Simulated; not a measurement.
**SO₂ on several surfaces: where does it stick?**

Plane-wave DFT, PBE+D3(BJ), scalar-relativistic PAW potentials, cutoff 420 eV, no spin-orbit coupling; no spin polarisation. One SO₂ on the relaxed slab of each surface, relaxed from 2 starts; the lowest end is kept. E_ads counts from the clean slab and the free molecule, negative is bound, no zero-point or thermal terms.

```tsv
surface	area per molecule (Å²)	slab thickness (Å)
Pt (Fm-3m)(111), top plane Pt	27	4.5
HfN (Fm-3m)(111), top plane Hf	35	6.5
Ti (P6_3/mmc)(001), top plane Ti	29	6.9
WC (P-6m2)(100), top plane W	33	5.9
ZnO (P6_3mc)(100), top plane ZnO	34	6.6
```

Q: Order the surfaces by binding, and say what becomes of the molecule.

A:
```tsv
surface	E_ads (eV)	ends as	lowest atom over the slab (Å)
HfN (Fm-3m)(111), top plane Hf	-11.52	O + O + S	0.84
Ti (P6_3/mmc)(001), top plane Ti	-11.31	O + O + S	0.80
WC (P-6m2)(100), top plane W	-5.71	O + SO	1.38
Pt (Fm-3m)(111), top plane Pt	-1.55	one piece	1.99
ZnO (P6_3mc)(100), top plane ZnO	-1.10	one piece	1.84
```

Q: What does that mean for selective growth or etching at 600 K?

A: Where it stays in one piece the residence time is τ = 10⁻¹³ s × exp(−E_ads/k_BT): Pt (Fm-3m)(111), top plane Pt 10^0 s, ZnO (P6_3mc)(100), top plane ZnO 10^-4 s. Where it came apart without a barrier in the relaxation, the energy is that of a reaction, and the way back is recombination. The spread of 10.42 eV between the strongest and the weakest surface is 202 k_BT, which favours HfN (Fm-3m)(111), top plane Hf. Selectivity in a process also hangs on barriers, coverage, defects and the groups that really cover the surface; few starts were tried, so lower ends can exist.

Spin-orbit coupling, left out, matters for the members with heavy elements. Spin was left out for Pt (Fm-3m)(111), top plane Pt, Ti (P6_3/mmc)(001), top plane Ti, WC (P-6m2)(100), top plane W, where a magnetic state may lie lower. Slabs are thin, meshes coarse (errors of a tenth or two of an eV), and their faces ideal or simply closed, not reconstructed as in a reactor.

Cost: about 740 core-minutes for the runs cited, on Intel Xeon 6975P-C (Granite Rapids), Intel Xeon Platinum 8488C (Sapphire Rapids), Intel Xeon Platinum 8375C (Ice Lake) and other processors (shared hosts).